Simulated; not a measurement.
# Generalised stacking fault in MgSiP2

The calculation used DFT PBE, scalar-relativistic, plane waves, PAW. The runs took a 420 eV cutoff, a Γ-centred 5×5×3 mesh and Gaussian smearing (0.05 eV). No spin polarisation. Energies are free energies at this smearing, counted from the undisturbed cell; pressure is positive in compression.

The starting cell (relaxed at this level; it needn't be the usual structure):

```
Mg Si P
1.0
    -5.74975    0.00000    0.00000
     0.00000   -5.74975    0.00000
     0.00000    0.00000   10.26139
Mg Si P
4 4 8
Cartesian
  0.0000 0.0000 0.6413
  -2.8749 -2.8749 5.7720
  0.0000 -2.8749 3.2067
  -2.8749 0.0000 8.3374
  -2.8749 -2.8749 0.6413
  0.0000 0.0000 5.7720
  -2.8749 0.0000 3.2067
  0.0000 -2.8749 8.3374
  -1.6802 -1.4374 1.9240
  -4.5551 -4.3123 7.0547
  -4.3123 -1.1947 4.4894
  -1.4374 -4.0696 9.6201
  -1.1947 -1.4374 7.0547
  -4.0696 -4.3123 1.9240
  -4.3123 -1.6802 9.6201
  -1.4374 -4.5551 4.4894
```

The cut lies on the cell's a–b face, a (0 0 1) plane (indices in the standard cell, whose axes needn't be the Cartesian ones shown) of area 33.06 Å², between layers 1.28 Å apart. Vector c is tilted by f times 0·a + 1·b (length 5.750 Å) with the atoms' Cartesian places fixed: one unrelaxed fault a cell.

```
     f  γ (mJ/m²)
0.0000          0
0.1000        765
0.2000       2401
0.3000       3533
0.4000       3514
0.5000       3250
```

Predict the shear traction, the slope of γ along the slip (GPa) at each point.

```
     f shear traction, the slope of γ along the slip (GPa)
0.0000                                                  0.0
0.1000                                                 24.7
0.2000                                                 27.6
0.3000                                                  9.9
0.4000                                                 -6.7
0.5000                                                  0.0
```

Cost: 6 runs of about 3.9 core-minutes in all, on Intel Xeon Platinum 8488C (Sapphire Rapids) (shared hosts).